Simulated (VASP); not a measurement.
# HgTe (P3_121) in VASP: single point with PBEsol

Aim: the single point of HgTe with PBEsol.

All numbers are computed with VASP 6.6.1; they aren't measurements. Logs are shortened: lines on timing, memory, paths and dates and some standing lists are left out, and cuts for length are marked.

### Step 1. The structure

The structure is trigonal, space group P3_121 (No. 152). Conventional cell: a = 4.655 Å, b = 4.655 Å, c = 10.423 Å, α = 90.00°, β = 90.00°, γ = 120.00°. Hg (site symmetry 2) is surrounded by 2 Te at 2.72 Å. Te (site symmetry 2) has 2 Hg at 2.72 Å as nearest neighbours.

Measurements of this composition are mostly on another form, of space group No. 216.

### Step 2. Single point, PBEsol

INCAR reads:

```
SYSTEM = HgTe
  PREC = Accurate
  ENCUT = 520
  EDIFF = 1E-6
  ISMEAR = 0
  SIGMA = 0.01
  LREAL = .FALSE.
  LASPH = .TRUE.
  NELM = 100
  ALGO = Normal
  ISIF = 2
  LWAVE = .FALSE.
  LCHARG = .FALSE.
  GGA = PS
  NBANDS = 36
```

KPOINTS reads:

```
regular mesh
0
G
  4 4 2
  0 0 0
```

POSCAR reads:

```
HgTe
1.0
    4.6554375000      0.0000000000      0.0000000000
   -2.3277187500      4.0317271400      0.0000000000
    0.0000000000      0.0000000000     10.4231886400
Hg Te
3 3
Direct
    0.3161415311      0.3161415308      0.0000000000
    0.0000000002      0.6838584692      0.6666666699
    0.6838584709      0.0000000000      0.3333333301
    0.4855709514      0.4855709506      0.5000000000
   -0.0000000013      0.5144290494      0.1666666699
    0.5144290499      0.0000000000      0.8333333301
```

Potentials or basis: VASP PAW PBE potentials, release 64 (Hg, Te).

Run with:

```console
cat potpaw_PBE.64/Hg/POTCAR potpaw_PBE.64/Te/POTCAR > POTCAR
mpirun -np 1 vasp_std > vasp.out
```

OUTCAR:

```text
SYSTEM = HgTe
   PREC = Accurate
   ENCUT = 520
   EDIFF = 1E-6
   ISMEAR = 0
   LREAL = .FALSE.
   LASPH = .TRUE.
   NELM = 100
   ISIF = 2
   GGA = PS

 ion  position               nearest neighbor table
   1  0.316  0.316  0.000-   6 2.72   5 2.72   5 3.33   6 3.33   5 3.69   6 3.69
   2  0.000  0.684  0.667-   6 2.72   4 2.72   6 3.33   4 3.33   6 3.69   4 3.69
   3  0.684  0.000  0.333-   5 2.72   4 2.72   5 3.33   4 3.33   5 3.69   4 3.69
   4  0.486  0.486  0.500-   2 2.72   3 2.72   2 3.33   3 3.33   3 3.69   2 3.69
   5  1.000  0.514  0.167-   3 2.72   1 2.72   3 3.33   1 3.33   3 3.69   1 3.69
   6  0.514  0.000  0.833-   2 2.72   1 2.72   2 3.33   1 3.33   2 3.69   1 3.69

  LATTYP: Found a hexagonal cell.
 ALAT       =     4.6554375000
 C/A-ratio  =     2.2389278430

  Lattice vectors:

 A1 = (   4.6554375000,   0.0000000000,   0.0000000000)
 A2 = (  -2.3277187500,   4.0317271400,   0.0000000000)
 A3 = (   0.0000000000,   0.0000000000,  10.4231886400)

Analysis of symmetry for initial positions (statically):
=====================================================================
 Subroutine PRICEL returns:
 Original cell was already a primitive cell.

 Routine SETGRP: Setting up the symmetry group for a
 hexagonal supercell.

 Subroutine GETGRP returns: Found  6 space group operations
 (whereof  2 operations were pure point group operations)
 out of a pool of 24 trial point group operations.

The static configuration has the point symmetry C_2 .
 The point group associated with its full space group is D_3 .

Analysis of symmetry for dynamics (positions and initial velocities):
=====================================================================
 Subroutine PRICEL returns:
 Original cell was already a primitive cell.

 Routine SETGRP: Setting up the symmetry group for a
 hexagonal supercell.

 Subroutine GETGRP returns: Found  6 space group operations
 (whereof  2 operations were pure point group operations)
 out of a pool of 24 trial point group operations.

The dynamic configuration has the point symmetry C_2 .
 The point group associated with its full space group is D_3 .

 Subroutine INISYM returns: Found  6 space group operations
 (whereof  2 operations are pure point group operations),
 and found     1 'primitive' translations

----------------------------------------------------------------------------------------

                                     Primitive cell

  volume of cell :     195.6376

  direct lattice vectors                    reciprocal lattice vectors
     4.655437500  0.000000000  0.000000000     0.214802583  0.124016329  0.000000000
    -2.327718750  4.031727140  0.000000000     0.000000000  0.248032658  0.000000000
     0.000000000  0.000000000 10.423188640     0.000000000  0.000000000  0.095939931

  length of vectors
     4.655437500  4.655437499 10.423188640     0.248032658  0.248032658  0.095939931

  position of ions in fractional coordinates (direct lattice)
     0.316141531  0.316141531  0.000000000
     0.000000000  0.683858469  0.666666670
     0.683858471  0.000000000  0.333333330
     0.485570951  0.485570951  0.500000000
     0.999999999  0.514429049  0.166666670
     0.514429050  0.000000000  0.833333330

  ion indices of the primitive-cell ions
   primitive index   ion index
                 1           1
                 2           2
                 3           3
                 4           4
                 5           5
                 6           6

----------------------------------------------------------------------------------------

 KPOINTS: regular mesh

Automatic generation of k-mesh.
 Grid dimensions read from file:
 generate k-points for:    4    4    2

 Generating k-lattice:

  Cartesian coordinates                     Fractional coordinates (reciprocal lattice)
     0.053700646  0.031004082  0.000000000     0.250000000  0.000000000  0.000000000
     0.000000000  0.062008165  0.000000000     0.000000000  0.250000000  0.000000000
     0.000000000  0.000000000  0.047969966     0.000000000  0.000000000  0.500000000

  Length of vectors
     0.062008165  0.062008165  0.047969966

  Shift w.r.t. Gamma in fractional coordinates (k-lattice)
     0.000000000  0.000000000  0.000000000

 Subroutine IBZKPT returns following result:
 ===========================================

 Found      8 irreducible k-points:

 Following reciprocal coordinates:
            Coordinates               Weight
  0.000000  0.000000  0.000000      1.000000
  0.250000 -0.000000  0.000000      6.000000
  0.500000 -0.000000  0.000000      3.000000
  0.250000  0.250000  0.000000      6.000000
  0.000000  0.000000  0.500000      1.000000
  0.250000 -0.000000  0.500000      6.000000
  0.500000 -0.000000  0.500000      3.000000
  0.250000  0.250000  0.500000      6.000000
   k-points           NKPTS =      8   k-points in BZ     NKDIM =      8   number of bands    NBANDS=     36
   number of dos      NEDOS =    301   number of ions     NIONS =      6
   total plane-waves  NPLWV = 103680
   dimension x,y,z NGX =    36 NGY =   36 NGZ =   80
   dimension x,y,z NGXF=    72 NGYF=   72 NGZF=  160
   ions per type =               3   3
   NGX,Y,Z   is equivalent  to a cutoff of  12.86, 12.86, 12.76 a.u.
   NGXF,Y,Z  is equivalent  to a cutoff of  25.71, 25.71, 25.52 a.u.
 SYSTEM =  HgTe
   PREC   = accura    normal or accurate (medium, high low for compatibility)
   ISTART =      0    job   : 0-new  1-cont  2-samecut
   ICHARG =      2    charge: 1-file 2-atom 10-const
   ISPIN  =      1    spin polarized calculation?
   LNONCOLLINEAR =      F non collinear calculations
   LSORBIT =      F    spin-orbit coupling
   LASPH  =      T    aspherical Exc in radial PAW
   ENCUT  =  520.0 eV  38.22 Ry    6.18 a.u.   8.66  8.66 19.38*2*pi/ulx,y,z
   NELM   =    100;   NELMIN=  2; NELMDL= -5     # of ELM steps
   EDIFF  = 0.1E-05   stopping-criterion for ELM
   LREAL  =      F    real-space projection
   EDIFFG = 0.1E-04   stopping-criterion for IOM
   NSW    =      0    number of steps for IOM
   IBRION =     -1    ionic relax: 0-MD 1-quasi-New 2-CG
   NFREE  =      0    steps in history (QN), initial steepest desc. (CG)
   ISIF   =      2    stress and relaxation
   ISYM   =      2    0-nonsym 1-usesym 2-fastsym
   POTIM  = 0.5000    time-step for ionic-motion
   TEBEG  =    0.0;   TEEND  =   0.0 temperature during run
   PSTRESS=    0.0 pullay stress
   NELECT =      54.0000    total number of electrons
   NUPDOWN=      -1.0000    fix difference up-down
   EMIN   =  10.00;   EMAX   =-10.00  energy-range for DOS
   EFERMI =   0.00;   METHOD = LEGACY
   ISMEAR =     0;   SIGMA  =   0.01  broadening in eV -4-tet -1-fermi 0-gaus
   EFERMI_NEDOS =   21; number of points for ismear=-14 and -15
   IALGO  =     38    algorithm
   IMIX   =      4    mixing-type and parameters
     AMIX     =   0.40;   BMIX     =  1.00
     AMIX_MAG =   1.60;   BMIX_MAG =  1.00
  volume/ion in A,a.u.               =      32.61       220.04
  Fermi-wavevector in a.u.,A,eV,Ry     =   1.065914  2.014285 15.458556  1.136172
  Thomas-Fermi vector in A             =   2.201481
   LORBIT       =      0    0 simple, 1 ext, 2 COOP (PROOUT), +10 PAW based schemes
   GGA     = PS    functional components
   LHFCALC =     F    Hartree Fock is set to
   AEXX    =    0.0000 exact exchange contribution
   IVDW    =     0    specifies the selected vdW correction
   LEPSILON=     F    determine dielectric tensor
   LRPA    =     F    only Hartree local field effects (RPA)
 non-spin polarized calculation
 Gauss-broadening in eV      SIGMA  =   0.01
  energy-cutoff  :      520.00
  volume of cell :      195.64
 maximum number of plane-waves:      5289
 NGX is ok and might be reduce to    36
   NGX = 17   NGY = 17   NGZ = 39

 number of electron      53.9999996 magnetization

 Free energy of the ion-electron system (eV)
  ---------------------------------------------------
  ext. energy  EPLUGINS =         0.00000000
  ---------------------------------------------------
  free energy    TOTEN  =       -12.72677408 eV

  energy without entropy =      -12.72677408  energy(sigma->0) =      -12.72677408

 E-fermi :   3.1932     XC(G=0):  -9.2856

 val. band max:        3.1084144450   @ k =   0.0000   0.0000   0.5000
 cond. band min:       3.6935682493   @ k =   0.0000   0.0000   0.0000
 fundamental gap:      0.5851538043
 Fermi energy:         3.1932410916

 k-point     1 :       0.0000    0.0000    0.0000
  band No.  band energies     occupation
      1      -8.8015      2.00000
      2      -7.9519      2.00000
      3      -7.9519      2.00000
      4      -4.1741      2.00000
      5      -4.1741      2.00000
      6      -3.9021      2.00000
[... 28 lines left out ...]
     35       7.5757      0.00000
     36       8.3177      0.00000

 k-point     2 :       0.2500   -0.0000    0.0000
  band No.  band energies     occupation
      1      -8.5329      2.00000
      2      -7.9209      2.00000
      3      -7.8419      2.00000
      4      -4.2063      2.00000
      5      -4.1800      2.00000
      6      -3.8693      2.00000
[... 28 lines left out ...]
     35       8.0821      0.00000
     36       8.5450      0.00000

 k-point     3 :       0.5000   -0.0000    0.0000
  band No.  band energies     occupation
      1      -8.1634      2.00000
      2      -7.9518      2.00000
      3      -7.7289      2.00000
      4      -4.1643      2.00000
      5      -4.1173      2.00000
      6      -3.8864      2.00000
[... 28 lines left out ...]
     35       8.8058      0.00000
     36       9.2268      0.00000
[... 118 lines left out ...]
 k-point     7 :       0.5000   -0.0000    0.5000
  band No.  band energies     occupation
      1      -8.1485      2.00000
      2      -7.9860      2.00000
      3      -7.7063      2.00000
      4      -4.4286      2.00000
      5      -3.9009      2.00000
      6      -3.8102      2.00000
[... 28 lines left out ...]
     35       8.8040      0.00000
     36       9.8263      0.00000

 k-point     8 :       0.2500    0.2500    0.5000
  band No.  band energies     occupation
      1      -8.1078      2.00000
      2      -8.0474      2.00000
      3      -7.6914      2.00000
      4      -4.4288      2.00000
      5      -3.8113      2.00000
      6      -3.7940      2.00000
[... 28 lines left out ...]
     35       8.4884      0.00000
     36       8.7334      0.00000

------------------------ aborting loop because EDIFF is reached ----------------------------------------

  FORCE on cell =-STRESS in cart. coord.  units (eV):
  Direction    XX          YY          ZZ          XY          YZ          ZX
  --------------------------------------------------------------------------------------
  -------------------------------------------------------------------------------------
  Total       -1.5375747     -1.5375747     -2.1927789      0.0000000     -0.0000000      0.0000000
  in kB      -12.5919957    -12.5919957    -17.9578031      0.0000000     -0.0000000      0.0000000
  external PRESSURE =     -14.3805982 kB  Pullay stress =       0.0000000 kB

 VOLUME and BASIS-vectors are now :
 -----------------------------------------------------------------------------
  energy-cutoff  :      520.00
  volume of cell :      195.64
      direct lattice vectors                 reciprocal lattice vectors
     4.655437500  0.000000000  0.000000000     0.214802583  0.124016329  0.000000000
    -2.327718750  4.031727140  0.000000000     0.000000000  0.248032658  0.000000000
     0.000000000  0.000000000 10.423188640     0.000000000  0.000000000  0.095939931

 POSITION                                       TOTAL-FORCE (eV/Angst)
 -----------------------------------------------------------------------------------
      0.73589      1.27460      0.00000         0.010052      0.017410      0.000000
     -1.59183      2.75713      6.94879         0.010052     -0.017410     -0.000000
      3.18366      0.00000      3.47440        -0.020104     -0.000000      0.000000
      1.13027      1.95769      5.21159        -0.007319     -0.012677      0.000000
      3.45799      2.07404      1.73720        -0.007319      0.012677     -0.000000
      2.39489      0.00000      8.68599         0.014639     -0.000000      0.000000
 -----------------------------------------------------------------------------------
    total drift:                                0.000012     -0.000008      0.000000

  FREE ENERGIE OF THE ION-ELECTRON SYSTEM (eV)
  ---------------------------------------------------
  free  energy   TOTEN  =       -12.7267740809 eV

  energy  without entropy=      -12.7267740809  energy(sigma->0) =      -12.72677408
```

It took 40 s on 1 thread of Intel Xeon Platinum 8488C (Sapphire Rapids), shared host; peak memory 0.32 GiB.

What came out:

```
Free energy            : -12.7268 eV
Pressure               : -1.4 GPa
Largest force          : 0.020 eV/Å
Band gap on the k mesh : 0.59 eV, indirect (least direct gap 0.77 eV)
```

Forces in eV/Å, atoms in the order of the input:
```
Hg   0.010  0.017  0.000
Hg   0.010 -0.017  0.000
Hg  -0.020  0.000  0.000
Te  -0.007 -0.013  0.000
Te  -0.007  0.013  0.000
Te   0.015  0.000  0.000
```

Caveat: the PAW data sets were made with another functional, which shifts forces and pressure a little; spin-orbit coupling is left out, which moves the levels of the heavy elements. As with any semilocal functional, this PBEsol gap is likely too small.
